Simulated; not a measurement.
## TiO: how the energy converges with the cutoff

TiO, P1, a = 2.852 Å, b = 2.887 Å, c = 5.637 Å, α, β, γ = 90.6°, 89.0°, 120.3°. The program: PBEsol, PAW, cutoff varied, Γ-centred 12×12×6 mesh on 4 atoms, Gaussian smearing 0.10 eV; no spin polarisation. Single points at one geometry with displaced atoms, the cutoff alone changed; ΔE is the energy at zero smearing over the run at 600 eV. The runs up to 350 eV lie under the cutoff recommended for these PAW datasets.

| cutoff (eV) | ΔE (meV/atom) |
| --- | --- |
| 200 | 5701.17 |
| 250 | 1473.87 |
| 300 | 312.92 |
| 350 | ? |
| 420 | 3.83 |

Task: Assume ΔE falls exponentially with the cutoff, fit y = ln ΔE against x, the cutoff in eV, to the other rows, and predict the missing value.

Result: y = 8.648, 7.296, 5.746, 1.343. Means x = 292.5, y = 5.7582; Σ(Δx)² = 26675, ΣΔxΔy = -895.7; the slope is their ratio. y = 15.58 − 0.03358 x, a factor of ten per 69 eV. At 350 eV this gives ΔE = 45.92 meV/atom. The run gave 53.08, a ratio of 0.87. Between neighbouring rows the decay runs from a factor of ten per 61 eV to one per 85 eV, so one exponential is only a rough guide.

This form isn't the usual stable structure of the compound.

9 further runs of this set didn't finish or converge.

Cost: 6 runs of about 3.5 core-minutes in all, on Intel Xeon Platinum 8259CL (Skylake/Cascade Lake) (shared hosts).